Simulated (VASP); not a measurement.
Crystal: In2Au.

```
CELL_PARAMETERS angstrom
0.00000 3.25100 3.25100
3.25100 0.00000 3.25100
3.25100 3.25100 0.00000
ATOMIC_POSITIONS crystal
In 0.25000 0.25000 0.25000
In 0.75000 0.75000 0.75000
Au 0.00000 0.00000 0.00000
```

| Property | Result |
| --- | --- |
| Program | VASP 6.6.1 |
| Task | relaxation of cell and atoms |
| Functional | PBE |
| Potentials or basis | VASP PAW PBE potentials, release 64 (In, Au) |
| Cutoff | 300 eV |
| k mesh | 5 × 5 × 5 |
| Occupations | methfessel-paxton, width 0.1 eV |
| Spin | no spin polarisation |

At the start: pressure 5.4 GPa; volume 22.91 Å³/atom.

Question: How do energy, volume and symmetry change on relaxing?

Answer: Over 3 steps the energy falls by 31.9 meV/atom and the volume is 24.90 Å³/atom (+8.7 %); space group Fm-3m (No. 225, to 0.05 Å).

Step by step:
```
step  energy change (eV)  largest force (eV/Å)  pressure (GPa)  volume (Å³)
   1              0.0000                0.0000            5.43        68.72
   2             -0.0863                0.0000           -1.45        76.73
   3             -0.0957                0.0000            0.01        74.69
```

Final structure:
```xyz
3
Lattice="0.0000 3.3426 3.3426 3.3426 0.0000 3.3426 3.3426 3.3426 0.0000" Properties=species:S:1:pos:R:3 pbc="T T T"
In    1.6713    1.6713    1.6713
In    5.0138    5.0138    5.0138
Au    0.0000    0.0000    0.0000
```

Cost: the PBE cell relaxation behind this (3 atoms in its input) took 12 s on one MPI rank of AMD EPYC 9R45 (Zen 5). The command was `mpirun -np 1 vasp_std > vasp.out`. The host was shared with other jobs.
